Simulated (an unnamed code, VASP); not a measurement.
This is a calculation of SrTe for the unnamed code.

input.yaml

```yaml
crystal:
  lattice:
    - [4.0044657272, 0.0, 0.0]
    - [0.0, 4.0044657272, 0.0]
    - [0.0, 0.0, 4.0044657272]
  atoms:
    - { symbol: Te, position: [0.5, 0.5, 0.5] }
    - { symbol: Sr, position: [0.0, 0.0, 0.0] }
hamiltonian:
  xc: pbe
  pseudopotentials: { kind: paw }
kpoints:
  mp_grid: { grid: [7, 7, 7] }
scf:
  occupations: { method: fermi_dirac, width: 0.05 }
output:
  forces: true
  stress: true
  eigenvalues: true
```

Potentials or basis: unnamed-code PAW.

Command:

```console
$ dft run input.yaml --threads 2 --pin off --max-ram 5120MiB --backend cpu --events-out ev --progress --plain --runs-dir out
```

Question: Translate it to VASP 6.6.1. Potentials there: VASP PAW PBE potentials, release 64 (Te, Sr_sv).

Answer: As run (the cutoff follows the program's own potentials):

File INCAR:

```
SYSTEM = SrTe
ALGO = Normal
EDIFF = 1E-7
ENCUT = 520
GGA = PE
ISIF = 2
ISMEAR = -1
LASPH = .TRUE.
LCHARG = .FALSE.
LREAL = .FALSE.
LWAVE = .FALSE.
NBANDS = 15
NELM = 100
PREC = Accurate
SIGMA = 0.05
```

File KPOINTS:

```
k-points
0
G
  7 7 7
  0 0 0
```

POSCAR

```
SrTe
1.0
    4.0044657272      0.0000000000      0.0000000000
    0.0000000000      4.0044657272      0.0000000000
    0.0000000000      0.0000000000      4.0044657272
Te Sr
1 1
Direct
    0.5000000000      0.5000000000      0.5000000000
    0.0000000000      0.0000000000      0.0000000000
```

Potentials or basis: VASP PAW PBE potentials, release 64 (Te, Sr_sv).

Command:

```sh
$ cat potpaw_PBE.64/Te/POTCAR potpaw_PBE.64/Sr_sv/POTCAR > POTCAR
$ mpirun -np 1 vasp_std > vasp.out
```

Both were run:

|  | VASP | unnamed code | unnamed code less VASP |
| --- | --- | --- | --- |
| gap on the k mesh at the Fermi level (eV) | 0.79 | 0.81 | +0.019 |
| least direct gap on the mesh (eV) | 0.79 | 0.81 | +0.019 |
| pressure (GPa) | 2.6 | 2.4 | -0.15 |

The two sets of potentials don't hold the same shells in valence.

Caveats: spin-orbit coupling is left out, which moves the levels of the heavy elements; an odd mesh through Γ misses points on the zone boundary, where band edges often lie (VASP); odd divisions of the mesh miss points on the zone boundary, where band edges often lie, so the gap on the mesh can be too wide (unnamed code).

Run times:

- unnamed code: 0.8 s of wall time on 2 threads of an Arm Neoverse V2, started by `dft run input.yaml --threads 2 --pin off --max-ram 5120MiB --backend cpu --events-out ev --progress --plain --runs-dir out`.

Each time is that of a single run on a host shared with other jobs, which can slow it. A time includes anything else that the run computed. The unnamed code was a development build.
